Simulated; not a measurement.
## GaAs: the effect of functional

GaAs:

```
As Ga
1.0
    -2.42746    2.57798    1.45452
     2.42746   -2.57798    1.45452
     2.42746    2.57798   -1.45452
As Ga
1 1
Direct
  0.95242 0.95242 0.00000
  0.60206 0.10206 0.50000
```

Measurements of this composition are mostly on another form, of space group No. 216.

The cell isn't the ideal one: volume scaled by 0.94.

Alike in all runs:

```yaml
Program: an electronic-structure code
Task: single point
Potentials_or_basis: all-electron LAPW, scalar-relativistic
Basis_error_allowed: 0.001 eV/atom
k_mesh: 10 × 10 × 10
Occupations: fermi-dirac, width 0.05 eV
Spin: no spin polarisation
```

| functional | cutoff | pressure (GPa) | largest force (eV/Å) |
| --- | --- | --- | --- |
| LDA | 268 eV (chosen from the basis error) | -1.6 | 0.02 |
| PBEsol | 267 eV (chosen from the basis error) | 0.4 | 0.01 |
| r2SCAN | 267 eV (chosen from the basis error) | ? | ? |

**Question.** What does the run with functional r2SCAN give?

**Answer.** Pressure 1.8 GPa; largest force 0.04 eV/Å.

Wall times with 2 atoms in the input: LDA single point, 1.9 min; PBEsol single point, 1.9 min; r2SCAN single point, 2.1 min. They ran on one thread of Arm Neoverse N1. The times give a sense of scale, and aren't a controlled comparison. The hosts were shared with other jobs. The program was a development build.
